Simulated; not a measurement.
# TiPd: equation of state with r2SCAN

TiPd:

```
CELL_PARAMETERS angstrom
3.18000 0.00000 0.00000
0.00000 3.18000 0.00000
0.00000 0.00000 3.18000
ATOMIC_POSITIONS crystal
Pd 0.00000 0.00000 0.00000
Ti 0.50000 0.50000 0.50000
```

| Property | Result |
| --- | --- |
| Program | unnamed code |
| Task | equation of state |
| Functional | r2SCAN |
| Potentials or basis | all-electron LAPW, scalar-relativistic |
| Basis error allowed | 0.001 eV/atom |
| k mesh | 8 × 8 × 8 |
| Occupations | fermi-dirac, width 0.05 eV |
| Spin | no spin polarisation |

| Item | Value |
| --- | --- |
| Equilibrium volume | 15.72 Å³/atom |
| Bulk modulus | 165 GPa |
| Pressure derivative of the bulk modulus | 4.5 |

Energy against volume, from the lowest point:
| volume (Å³/atom) | energy (meV/atom) |
| --- | --- |
| 15.114 | 12.93 |
| 15.436 | 2.71 |
| 15.757 | 0.00 |
| 16.079 | 4.00 |
| 16.400 | 14.01 |
| 16.722 | 29.37 |
| 17.043 | 49.50 |

All runs of the series together: 110 s on 1 thread of Arm Neoverse V1, with other jobs on the host.
